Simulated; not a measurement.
W on a Te site in Te$_{2}$W

Level of theory: DFT PBE+D3(BJ), scalar-relativistic, plane waves, PAW. Run with 420 eV cutoff, 2×2×2 k-mesh, Gaussian smearing of 0.01 eV, no spin polarisation.

Host crystal, relaxed:

```
Te W
1.0
     3.50934    0.00000    0.00000
    -1.75467    3.03917    0.00000
     0.00000    0.00000   17.35043
Te W
2 1
Direct
  0.33333 0.66667 0.89485
  0.33333 0.66667 0.10515
  0.00000 0.00000 0.00000
```

Supercell of 48 atoms, rows in host cell vectors: 0 -4 0; -4 0 0; 0 0 -1. Atoms relax at the host's cell, keeping the symmetry that the supercell leaves at the site. The cell is small, so energies carry finite-size errors of tenths of an eV. The host's Kohn–Sham gap is 1.20 eV. Atoms are taken from and returned to the elements' standard states.

Spin-orbit coupling is left out, which matters for the bands and energies of heavy elements.

Defect: W on a Te site at (0.333, 0.667, 0.895) of the host cell.

**Question.** What is the formation energy of the neutral defect?

**Answer.** 5.08 eV.

**Question.** Does the neutral defect carry a moment, and how do its surroundings relax?

**Answer.** The neutral run had no spin polarisation, so a moment wasn't tested. The nearest neighbours before are 3 W at 2.73 Å; after relaxation the atoms near the site are 3 W at 2.47 Å; the largest move is 0.32 Å.

Cost: 2 runs of about 42 core-minutes in all, on Intel Xeon 6975P-C (Granite Rapids) (shared hosts).